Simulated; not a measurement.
**AgAu: the effect of functional**

The system is AgAu.

```
Au Ag
1.0
     2.93517    0.00000    0.00000
    -1.46758    2.54193    0.00000
     0.00000    0.00000    4.69691
Au Ag
1 1
Cartesian
  1.4676 0.8473 0.0000
  0.0000 0.0000 2.3485
```

The cell comes from a database or a generator and needn't be the stable form of this composition.

Alike in all runs:

* Program: an electronic-structure code
* Task: projected density of states
* Potentials or basis: built-in PAW
* k mesh: 6 × 6 × 3
* Occupations: fermi-dirac, width 0.05 eV
* Spin: no spin polarisation

```tsv
functional	cutoff	pressure (GPa)
LDA	420 eV (not typed: the program's choice for these potentials)	?
PBEsol	420 eV (not typed: the program's choice for these potentials)	-4.0
r2SCAN	500 eV (not typed: the program's choice for these potentials)	1.0
HSE06	420 eV (not typed: the program's choice for these potentials)	2.4
PBE0	420 eV (not typed: the program's choice for these potentials)	2.7
r2SCAN0	500 eV (not typed: the program's choice for these potentials)	1.1
```

Question: What does the run with functional LDA give?

Answer: Pressure -8.4 GPa.

Caveats: all runs use coarse meshes; the PAW data sets come from PBE, with cores solved anew for the run's functional, which leaves a small shift of forces and pressure; the density of states is complete only up to the lowest level of the last band computed; the thresholds are loose for stress (some runs).

Cost: 6 timed runs behind this (inputs of 2 atoms) took 2 to 21 s of wall time each (median 9.1 s), on 2 threads of Arm Neoverse V1. Launch command: `dft run input.yaml --threads 2 --pin off --max-ram 5632MiB --backend cpu --events-out ev --progress --plain --runs-dir out`. The hosts were shared, so the times are rough. The program was a development build.
